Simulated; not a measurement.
# Fe (P-1): free moments

Theory: DFT, PBEsol, all-electron LAPW, scalar-relativistic.

Command: `dft run input.yaml --threads 1 --pin off --max-ram 3072MiB --backend cpu --events-out ev --progress --plain --runs-dir out`

```yaml
crystal:
  lattice:
    - [2.4153734936, 0.0, 0.0]
    - [1.2012560615, 2.3586740141, 0.0]
    - [0.0072576999, -0.0001609533, 4.2730867543]
  atoms:
    - { symbol: Fe, position: [0.86300463, 0.77051534, 0.7500009], spin: 3.0 }
    - { symbol: Fe, position: [0.13699537, 0.22948466, 0.2499991], spin: 3.0 }
magnetization:
  spin_polarized: true
kpoints:
  mp_grid: { grid: [13, 12, 7] }
scf:
  occupations: { method: fermi_dirac, width: 0.05 }
  lower_state_search: "off"
hamiltonian:
  xc: pbesol
  pseudopotentials: { kind: all_electron, lapw: { basis_error: 0.001 } }
output:
  forces: true
  stress: true
  eigenvalues: false
  populations: true
```

The program prints:

```
settings of this run that can trade accuracy for cost: output.eigenvalues: false. Do not mix this run's numbers with those of runs without the same settings; the input reference describes each key
Fe: projections on atomic orbitals take those of the free atom 1s2 2s2 2p6 3s2 3p6 3d6 4s2, of charge +0.00 (hamiltonian.pseudopotentials.projection_atoms)
LAPW: plane waves up to 9.272 Å⁻¹, error target 1.0e-3 eV per atom; small_component_spin mean_spin; Fe in spheres of 1.208 Å, 16 of its electrons in bands, Dirac shells [] (how accurate: hamiltonian.pseudopotentials.lapw.basis_error, Limitations)
Engine: dft
Pseudopotentials: kind: all_electron
Pseudopotential: Fe, LAPW, valence charge 16, lapw/all_electron/scalar/gaussian/Fe, Koelling and Harmon's equation, gaussian nucleus
Functional definition: PBEsol
  exchange = pbesol_x
  correlation = pbesol_c
Crystal: 2 atoms, lattice volume = 24.344 Å³
Basis set: ecut = 327.51447315798026 eV, 333 PW (Γ), exchange–correlation at level 2
Bands: 23, of which v1, the nominal top of the filled ones, is band 16 counted from 1 (15 counted from 0)
Symmetry: 2 space group operations
Space group: P-1 (ITA 2), of the structure as read, at distance tolerance 2.9e-5 Å
Magnetic group: BNS 2.4 (UNI 4), of the structure as read, at distance tolerance 2.9e-5 Å
k-points: 547 of 1092
Non-local potential: Fe, projectors of the file, none
Initial density: superposition of atomic densities (chi_scale 0.1, normalization cell)
Starting moments: Σ|m| = 6 μB on 2 of 2 sites
Initial wavefunctions: plane waves of lowest kinetic energy (no species holds an atomic orbital)
Functional: x = pbesol(κ = 0.804, μ = 0.12345679012345678), c = pbesol(β = 0.046)
iter 1 solved again at ethr=1.13e-4 eV; its pass at ethr=1.00e-1 eV (dr2=3.61e-2 eV) is discarded
SCF iter   1: F=—  HF=-69204.393819 eV  |F-HF|=—  |Δ(HF+E_count)|=         —  Δρ=1.81e-2 (↑1.63e-2 ↓1.81e-2)  dr2=3.65e-2  dr2_m=5.06e-2  M=5.283 μB ∫|m|=5.337 μB  β_m=0.30  ethr=1.13e-4  ⟨swp⟩=3.0  Hψ=186861  notcnv=0
preconditioner: auto → none  [metal: Δε(μ)=0.003 eV  Ē_g=8.434 eV  σ=0.050 eV  W_gap=0.01  n_scr=4 (ndim 8)  ℏωp=30.1 eV  f_vac=0.000  D(μ)=1.97/eV (n_scr^D=22)  sad-step TF]
SCF iter   2: F=—  HF=-69204.402725 eV  |F-HF|=—  |Δ(HF+E_count)|=   8.91e-3  Δρ=1.24e-2 (↑1.08e-2 ↓1.24e-2)  dr2=1.05e-2  dr2_m=2.64e-2  M=5.268 μB ∫|m|=5.344 μB  β_m=0.30  ethr=1.13e-4  ⟨swp⟩=2.0  Hψ=75473  notcnv=0
SCF iter   3: F=—  HF=-69204.436904 eV  |F-HF|=—  |Δ(HF+E_count)|=   3.42e-2  Δρ=9.48e-3 (↑8.22e-3 ↓9.48e-3)  dr2=5.71e-3  dr2_m=1.53e-2  M=5.237 μB ∫|m|=5.333 μB  β_m=0.30  ethr=3.27e-5  ⟨swp⟩=2.0  Hψ=68431  notcnv=0
iter 4 solved again at ethr=3.67e-7 eV; its pass at ethr=1.79e-5 eV (dr2=1.17e-4 eV) is discarded
SCF iter   4: F=—  HF=-69204.458796 eV  |F-HF|=—  |Δ(HF+E_count)|=   2.19e-2  Δρ=6.41e-3 (↑6.41e-3 ↓6.41e-3)  dr2=1.18e-4  dr2_m=9.15e-3  M=5.209 μB ∫|m|=5.320 μB  β_m=0.30  ethr=3.67e-7  ⟨swp⟩=2.0  Hψ=117841  notcnv=0
SCF iter   5: F=—  HF=-69204.471815 eV  |F-HF|=—  |Δ(HF+E_count)|=         —  Δρ=4.99e-3 (↑4.85e-3 ↓4.99e-3)  dr2=4.85e-5  dr2_m=5.38e-3  M=5.189 μB ∫|m|=5.313 μB  β_m=0.30  ethr=3.67e-7  ⟨swp⟩=3.0  Hψ=76217  notcnv=0
the basis was enlarged: its passes take 735.5 KiB over the memory plan, 2 of 2 planned eigensolver slots
SCF iter   6: F=—  HF=-69204.479713 eV  |F-HF|=—  |Δ(HF+E_count)|=   7.90e-3  Δρ=3.82e-3 (↑3.80e-3 ↓3.82e-3)  dr2=3.62e-6  dr2_m=3.24e-3  M=5.171 μB ∫|m|=5.306 μB  β_m=0.30  ethr=1.52e-7  ⟨swp⟩=3.0  Hψ=77152  notcnv=0
SCF iter   7: F=—  HF=-69204.484476 eV  |F-HF|=—  |Δ(HF+E_count)|=   4.76e-3  Δρ=3.00e-3 (↑2.99e-3 ↓3.00e-3)  dr2=6.60e-7  dr2_m=2.00e-3  M=5.155 μB ∫|m|=5.299 μB  β_m=0.30  ethr=1.13e-8  ⟨swp⟩=3.9  Hψ=81233  notcnv=0
SCF iter   8: F=—  HF=-69204.487391 eV  |F-HF|=—  |Δ(HF+E_count)|=   2.91e-3  Δρ=2.38e-3 (↑2.37e-3 ↓2.38e-3)  dr2=3.89e-7  dr2_m=1.26e-3  M=5.142 μB ∫|m|=5.292 μB  β_m=0.30  ethr=2.06e-9  ⟨swp⟩=4.0  Hψ=89179  notcnv=0
Mixer restart at iter 8: flushing history
spin-set hold released at iteration 8 (site moments contracting): the magnetisation degrees of freedom join the quasi-Newton model from the next iteration; the mixer history was flushed
SCF iter   9: F=—  HF=-69204.489184 eV  |F-HF|=—  |Δ(HF+E_count)|=   1.79e-3  Δρ=1.90e-3 (↑1.90e-3 ↓1.90e-3)  dr2=8.58e-7  dr2_m=8.05e-4  M=5.131 μB ∫|m|=5.286 μB  β_m=0.45  ethr=1.21e-9  ⟨swp⟩=4.0  Hψ=89078  notcnv=0
SCF iter  10: F=—  HF=-69204.492007 eV  |F-HF|=—  |Δ(HF+E_count)|=   2.82e-3  Δρ=5.78e-4 (↑5.54e-4 ↓5.78e-4)  dr2=1.06e-6  dr2_m=7.11e-5  M=5.095 μB ∫|m|=5.263 μB  β_m=0.82  ethr=1.21e-9  ⟨swp⟩=4.0  Hψ=96517  notcnv=0
SCF iter  11: F=—  HF=-69204.492376 eV  |F-HF|=—  |Δ(HF+E_count)|=   3.69e-4  Δρ=3.57e-4 (↑3.57e-4 ↓1.49e-4)  dr2=2.55e-5  dr2_m=7.69e-6  M=5.066 μB ∫|m|=5.238 μB  β_m=0.67  ethr=1.21e-9  ⟨swp⟩=4.0  Hψ=89784  notcnv=0
SCF iter  12: F=—  HF=-69204.492301 eV  |F-HF|=—  |Δ(HF+E_count)|=   7.47e-5  Δρ=1.74e-4 (↑1.74e-4 ↓1.57e-4)  dr2=8.74e-6  dr2_m=2.43e-6  M=5.066 μB ∫|m|=5.238 μB  β_m=0.51  ethr=1.21e-9  ⟨swp⟩=3.8  Hψ=88106  notcnv=0
SCF iter  13: F=—  HF=-69204.492266 eV  |F-HF|=—  |Δ(HF+E_count)|=   3.50e-5  Δρ=6.13e-5 (↑6.13e-5 ↓5.50e-5)  dr2=7.20e-7  dr2_m=4.33e-7  M=5.065 μB ∫|m|=5.237 μB  β_m=0.65  ethr=1.21e-9  ⟨swp⟩=3.0  Hψ=77564  notcnv=0
SCF iter  14: F=—  HF=-69204.492265 eV  |F-HF|=—  |Δ(HF+E_count)|=   8.03e-7  Δρ=1.28e-5 (↑7.35e-6 ↓1.28e-5)  dr2=3.40e-8  dr2_m=8.38e-9  M=5.067 μB ∫|m|=5.238 μB  β_m=0.73  ethr=1.21e-9  ⟨swp⟩=3.0  Hψ=75412  notcnv=0
SCF iter  15: F=-69204.492265 eV  HF=-69204.492265 eV  |F-HF|=2.37e-9  |Δ(HF+E_count)|=   3.53e-8  Δρ=1.03e-6 (↑8.40e-7 ↓1.03e-6)  dr2=2.74e-10  dr2_m=1.13e-10  M=5.067 μB ∫|m|=5.238 μB  ethr=1.06e-10  ⟨swp⟩=3.0  Hψ=72285  notcnv=0
SCF 1 converged in 15 iterations: F = -69204.492265 eV  dr2 = 2.74e-10
SCF converged after 15 iterations
Magnetization: 5.0669 μB (18.5334 up, 13.4666 down)
Absolute magnetization: 5.2382 μB (∫|ρ↑−ρ↓|)
Spin contamination: 0.0764 ħ² per cell (⟨S²⟩ above its minimum at these occupations)
Per-site moments (μB) at R_I (Å): [(2.5713898222618337, 1.2076867288040563), (2.5713898222618337, 1.2076867288040563)]
Free energy (F): -69204.492265 eV
Harris-Foulkes:  -69204.492265 eV  (|F-HF|=2.37e-9)
Internal energy: -69204.473160 eV  (E = F + TS)
E sigma→0 (E₀):  -69204.482713 eV
Entropy (-TS):   -0.019105 eV (-9.553 meV/atom)
Fermi energy:    17.194831 eV
--- Per-component energies (eV) ---
  E_band       = -463.542813
  E_kinetic    = 70144.620715
  E_xc         = -2980.120160
  E_electrostatic = -136368.973714  (all electrons and nuclei)
  E_smearing   = -0.019105  (= −TS)
  E_closure    = 0.000000  (closes the sum)
  E_atoms      = -69185.398888  (free atoms, spherical and without spin; not in F)
  Σ components = -69204.492265   (vs F -69204.492265, Δ=0.00e0)
  Basis errors (estimates in eV, not in F): energy 3.3e-4 per atom: plane waves 2.7e-4 (1.4e-4 summed), levels above the bands 7.7e-80, relativity 5.7e-9, radial functions 5.5e-5, core shells 1.1e-8; eigenvalues (radial functions only) 5.7e-7; not estimated: angular momenta, meshes, grids; target (lapw.basis_error) 1.0e-3; muffin-tin radii Fe 1.208 Å
--- Forces (eV/Å), atoms counted from 1 ---
  atom   1  Fe    -0.02619107     0.06065442     0.00003127
  atom   2  Fe     0.02619107    -0.06065442    -0.00003127
  max |Σ_I F_I| component: 0.00e0 eV/Å
--- Stress (GPa, compression-positive) ---
      -11.166106      -0.100985       0.056192
       -0.100985     -11.344308       0.001162
        0.056192       0.001162     -10.973923
  P = ⅓ Tr σ = -11.1614 GPa (-111.614 kbar)
--- Löwdin populations: 2 sites ---
  site symbol       q [e]    m [muB]
     0     Fe     25.7786     2.6007
     1     Fe     25.7786     2.6007
  spilling = 0.008514 (of n_electrons = 52.000000)
settings of this run that can trade accuracy for cost: output.eigenvalues: false. Do not mix this run's numbers with those of runs without the same settings; the input reference describes each key
```

populations.tsv:

```
# site	symbol	l	j	q_up	q_dn
# orbitals = lowdin
# n_electrons = 52.000000
# spilling = 0.008514
# projection_atom_Fe: 1s2 2s2 2p6 3s2 3p6 3d6 4s2
0	Fe	0_1S	-	0.999994	0.999994
0	Fe	0_2S	-	0.999672	0.999684
0	Fe	0_3S	-	0.992017	0.992392
0	Fe	0_4S	-	0.469883	0.509651
0	Fe	1_2P	-	2.999994	2.999997
0	Fe	1_3P	-	2.999018	2.998518
0	Fe	2_3D	-	4.729098	2.088729
1	Fe	0_1S	-	0.999994	0.999994
1	Fe	0_2S	-	0.999672	0.999684
1	Fe	0_3S	-	0.992017	0.992392
1	Fe	0_4S	-	0.469883	0.509651
1	Fe	1_2P	-	2.999994	2.999997
1	Fe	1_3P	-	2.999018	2.998518
1	Fe	2_3D	-	4.729098	2.088729
```

Site moments (μB): Fe1 2.57, Fe2 2.57. Cell moment 5.07 μB.

The magnetic group in the log treats spin as a scalar label, without spin–orbit coupling.

The runs typed with the search for lower states off end where their start leads. These are results for the start and cell typed. The real compound can order otherwise, in a larger cell, or not at all, since semilocal functionals at zero temperature often overstate magnetism.

It took 3.9 min on 1 thread of Intel(R) Xeon(R) Platinum 8488C (Sapphire Rapids), with other jobs on the host, peak memory 1.6 GiB.
